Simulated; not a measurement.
Theory: DFT PBE, scalar-relativistic, plane waves, PAW.

Settings: cutoff 420 eV, Γ-centred mesh 6×6×4 on the computed 4-atom cell, Gaussian smearing of 0.02 eV; no spin polarisation.

```xyz
4
Lattice="4.0255 -2.5151 0.0000 4.0255 2.5151 0.0000 0.0000 0.0000 7.8211" Properties=species:S:1:pos:R:3 pbc="T T T"
Br    3.8895   -2.2638    3.1922
Br    4.0255    2.4842    6.8316
Cl    4.0255    1.0940    4.9001
Cl    4.0255   -1.0940    0.9896
```

**Question.** Is this geometry at equilibrium? Which atom feels the largest force?

**Answer.** It isn't. Atom 1 (Br) feels (0.21, -0.59, -1.01) eV/Å, 1.192 eV/Å in size.

**Question.** Give all forces and the stress.

**Answer.**
```json
{"atom": "Br1", "Fx": "0.211", "Fy": "-0.589", "Fz": "-1.014"}
{"atom": "Br2", "Fx": "-0.023", "Fy": "-0.134", "Fz": "0.707"}
{"atom": "Cl3", "Fx": "-0.105", "Fy": "0.416", "Fz": "0.165"}
{"atom": "Cl4", "Fx": "-0.083", "Fy": "0.308", "Fz": "0.142"}
```
Stress (GPa, compression positive):
```
-0.01  0.08  0.13
 0.08 -0.09 -0.25
 0.13 -0.25 -0.08
```

The cell holds chains, and where no dispersion correction was added their binding is poorly described.

The PBE single point behind this (4 atoms in its input) took 43 s of wall time on one thread (processor not recorded). The program was a development build.
